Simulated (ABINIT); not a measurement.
AlGaP2 in ABINIT: the effect of functional

The system is AlGaP2.

```
CELL_PARAMETERS angstrom
3.86549 0.00000 0.00000
0.00000 3.86549 0.00000
0.00000 0.00000 5.45561
ATOMIC_POSITIONS crystal
Ga 0.00000 0.00000 0.00000
P 0.50000 0.00000 0.74961
P 0.00000 0.50000 0.25039
Al 0.50000 0.50000 0.50000
```

The cell comes from a database or a generator and needn't be the stable form of this composition.

Alike in all runs:

- Program: ABINIT 10.8.3 (patched build)
- Task: band structure
- k mesh: 7 × 7 × 5
- Occupations: fermi-dirac, width 0.05 eV
- Spin: no spin polarisation

```csv
functional,potentials or basis,cutoff,gap on the mesh (eV),pressure (GPa),largest force (eV/Å)
LDA,JTH PAW LDA v2.0,544 eV,?,?,?
PBEsol,JTH PAW PBE v2.0,544 eV,1.50,-0.2,0.06
r2SCAN,JTH PAW PBE v2.0,653 eV,1.94,-0.1,0.01
```

Q: What does the run with functional LDA give?

A: gap on the mesh 1.49 eV; pressure -2.3 GPa; largest force 0.07 eV/Å.

Caveats: the PAW data sets were made with another functional, which shifts forces and pressure a little (some runs).

Wall times with 4 atoms in the input: LDA band structure, 64 s; PBEsol band structure, 79 s; r2SCAN band structure, 4.5 min. They ran on one thread of Arm Neoverse V2. Launch command: `abinit run.abi > log 2>&1`. Each time covers all that its run computed. The hosts were shared, so the times are rough.
